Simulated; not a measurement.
Space group Fm-3m (No. 225). a = 5.751 Å, b = 5.751 Å, c = 5.751 Å, α = 90.00°, β = 90.00°, γ = 90.00°
```json
{"atom": "Bi", "site": "4a", "symmetry": "m-3m", "x": "0.0000", "y": "0.0000", "z": "0.0000"}
{"atom": "F", "site": "4b", "symmetry": "m-3m", "x": "0.5000", "y": "0.0000", "z": "0.0000"}
{"atom": "F", "site": "8c", "symmetry": "-43m", "x": "0.2500", "y": "0.7500", "z": "0.7500"}
```

Equation of state of this BiF₃ structure (not necessarily the ground state), with shape and atoms relaxed at each volume where symmetry leaves them free. The calculation used DFT PBE+D3(BJ), scalar-relativistic, plane waves, PAW.

Settings: cutoff 420 eV, Γ-centred mesh 8×8×8 on the computed 4-atom cell, Gaussian smearing of 0.02 eV; no spin polarisation.

```
V (Å³/atom) E − E(largest V) (meV/atom) P (GPa) gap on mesh (eV)
     10.460                        49.20    22.93              4.84
     10.817                         6.47    15.64              4.66
     11.173                       -21.21     9.50              4.49
     11.530                       -36.50     4.34              4.31
     11.886                       -41.20    -0.02              4.14
     12.243                       -36.99    -3.68              3.97
     12.599                       -25.23    -6.78              3.81
     13.075                         0.00   -10.13              3.61
```

Question: Fit a third-order Birch–Murnaghan equation to E(V).

Answer: V0 = 11.89 Å³/atom, B0 = 133 GPa, B0' = 4.7.

Spin-orbit coupling is left out, which matters for the bands of heavy elements.

Cost: 8 runs of about 0.32 core-minutes in all, on Arm Neoverse V2 (shared hosts).